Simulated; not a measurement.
A first try at a convergence test of the k-point mesh of BaCd2Sb2, space group P-3m1, using the program through its Python package.

The cells in order, each with its output:

In [1]:
```python
from dataclasses import dataclass

import dft as az
from pymatgen.core import Lattice, Structure
from pymatgen.io.ase import AseAtomsAdaptor
```

In [2]:
```python
@dataclass
class Options:
    occupations: str = "fixed"
    functional: str = "PBEsol"
```

In [3]:
```python
cfg = Options()

pmg_structure = Structure(
    Lattice([[4.831399, 0.0, 0.0], [-2.4157, 4.184114, 0.0], [0.0, 0.0, 8.158866]]),
    ["Ba", "Cd", "Cd", "Sb", "Sb"],
    [
        [0.0, 0.0, 0.0],
        [2 / 3, 1 / 3, 0.632841],
        [1 / 3, 2 / 3, 0.367159],
        [2 / 3, 1 / 3, 0.265389],
        [1 / 3, 2 / 3, 0.734611],
    ],
)
system = az.Crystal.from_ase(AseAtomsAdaptor.get_atoms(pmg_structure))
```

In [4]:
```python
system.resolved().sites[-1]
```
Out [4]:
```text
Site(symbol='Sb', position=(0.3333333333333333, 0.6666666666666666, 0.734611), moment=None, axis=None, held=None, saved=None)
```

In [5]:
```python
calculation = (
    system.calculation()
    .occupations(cfg.occupations)
    .functional(cfg.functional)
    .basis(16 * az.Ha)
    .forces()
    .stress()
)
```

In [6]:
```python
rows = []
for value in [(3, 3, 1), (3, 3, 2), (6, 6, 2), (6, 6, 4), (12, 12, 4)]:
    report = calculation.kpoints(mesh=value).run().report
    rows.append((value, report["free_energy_ev"] / len(report["lattice"]["sites"]), report["n_iterations"], sum(report["stress_gpa"][i][i] for i in range(3)) / 3, max(abs(f) for row in report["forces_ev_ang"] for f in row), report["n_kpoints"]))
```
```text
RunWarning: a fill by count may have filled part of one level: at k-index 0 the highest filled band, 9.059754 eV, and the lowest empty band, 9.059861 eV, stand 1.067e-4 eV apart, within the solve's uncertainty, 3.162e-4 eV. If they are one level, whatever [...]
RunWarning: iter 1: σ=0 fill of 40 bands saw a band overlap (occupied 9.1044 eV > unoccupied 8.9032 eV) — on an unconverged iterate often a transient of an unconverged empty band; one that stands at the close is told there (band_overlap_at_count); if the run [...]
RunWarning: the bands overlap at the fill by count (40 filled at each k-point of a channel): the highest filled level, 9.089769 eV at k-index 0, stands 0.2195 eV over the lowest empty one, 8.870220 eV at k-index 1, so that a fill of the lowest levels lies [...]
```

In [7]:
```python
print("        mesh   F/atom (eV)    iterations       P (GPa)  max component (eV/A)      k-points")
for row in rows:
    print(f"{str(row[0]):>12s}  {row[1]:12.5f}  {row[2]:12d}  {row[3]:12.3f}  {row[4]:20.4f}  {row[5]:12d}")
```
```text
        mesh   F/atom (eV)    iterations       P (GPa)  max component (eV/A)      k-points
   (3, 3, 1)   -7009.90108            23        -1.675                0.2360             3
   (3, 3, 2)   -7009.85141             7        -1.638                0.2173             6
   (6, 6, 2)   -7009.91478             8        -1.831                0.0155            14
   (6, 6, 4)   -7009.91460             8        -1.857                0.0196            24
 (12, 12, 4)   -7009.91822             8        -1.856                0.0144            69
```

In [8]:
```python
for row in rows[:-1]:
    shift = 1000 * (row[1] - rows[-1][1])
    print(f"{row[0]}: {shift:+.2f} meV/atom" + ("  (within 1 meV)" if abs(shift) < 1 else ""))
```
```text
(3, 3, 1): +17.14 meV/atom
(3, 3, 2): +66.81 meV/atom
(6, 6, 2): +3.44 meV/atom
(6, 6, 4): +3.62 meV/atom
```

The session ran to its end, but the result can't be trusted. Why?

The fault: fixed occupations, though the bands overlap at this level of theory. The change:

```diff
--- before
+++ after
@@
 class Options:
-    occupations: str = "fixed"
+    occupations: str = "fermi_dirac"
+    width_ev: float = 0.1
     functional: str = "PBEsol"
@@
     system.calculation()
-    .occupations(cfg.occupations)
+    .occupations(cfg.occupations, width=cfg.width_ev)
     .functional(cfg.functional)
```

Notebook, run cell by cell (the value of a cell's last expression is shown):

(earlier cells as before)

```python
@dataclass
class Options:
    occupations: str = "fermi_dirac"
    width_ev: float = 0.1
    functional: str = "PBEsol"
```

```python
cfg = Options()

pmg_structure = Structure(
    Lattice([[4.831399, 0.0, 0.0], [-2.4157, 4.184114, 0.0], [0.0, 0.0, 8.158866]]),
    ["Ba", "Cd", "Cd", "Sb", "Sb"],
    [
        [0.0, 0.0, 0.0],
        [2 / 3, 1 / 3, 0.632841],
        [1 / 3, 2 / 3, 0.367159],
        [2 / 3, 1 / 3, 0.265389],
        [1 / 3, 2 / 3, 0.734611],
    ],
)
system = az.Crystal.from_ase(AseAtomsAdaptor.get_atoms(pmg_structure))
```

```python
system.resolved().sites[-1]
```

    Site(symbol='Sb', position=(0.3333333333333333, 0.6666666666666666, 0.734611), moment=None, axis=None, held=None, saved=None)

```python
calculation = (
    system.calculation()
    .occupations(cfg.occupations, width=cfg.width_ev)
    .functional(cfg.functional)
    .basis(16 * az.Ha)
    .forces()
    .stress()
)
```

```python
rows = []
for value in [(3, 3, 1), (3, 3, 2), (6, 6, 2), (6, 6, 4), (12, 12, 4)]:
    report = calculation.kpoints(mesh=value).run().report
    rows.append((value, report["free_energy_ev"] / len(report["lattice"]["sites"]), report["n_iterations"], sum(report["stress_gpa"][i][i] for i in range(3)) / 3, max(abs(f) for row in report["forces_ev_ang"] for f in row), report["n_kpoints"]))
```

```python
print("        mesh   F/atom (eV)    iterations       P (GPa)  max component (eV/A)      k-points")
for row in rows:
    print(f"{str(row[0]):>12s}  {row[1]:12.5f}  {row[2]:12d}  {row[3]:12.3f}  {row[4]:20.4f}  {row[5]:12d}")
```

            mesh   F/atom (eV)    iterations       P (GPa)  max component (eV/A)      k-points
       (3, 3, 1)   -7009.90916             7        -1.625                0.1289             3
       (3, 3, 2)   -7009.86072             7        -1.483                0.1347             6
       (6, 6, 2)   -7009.91706             9        -1.787                0.0172            14
       (6, 6, 4)   -7009.91693             9        -1.793                0.0151            24
     (12, 12, 4)   -7009.91921             9        -1.830                0.0121            69

```python
for row in rows[:-1]:
    shift = 1000 * (row[1] - rows[-1][1])
    print(f"{row[0]}: {shift:+.2f} meV/atom" + ("  (within 1 meV)" if abs(shift) < 1 else ""))
```

    (3, 3, 1): +10.05 meV/atom
    (3, 3, 2): +58.49 meV/atom
    (6, 6, 2): +2.15 meV/atom
    (6, 6, 4): +2.27 meV/atom

What to keep in mind:
- Pressure is positive in compression.
- The structure comes from a database of computed cells and needn't be a stable or known phase.
- Shifts are counted from the finest mesh, which is itself no proven limit.
- It ran for 46 s on 1 thread of Arm Neoverse V2, on a shared host, peak memory 0.8 GiB.
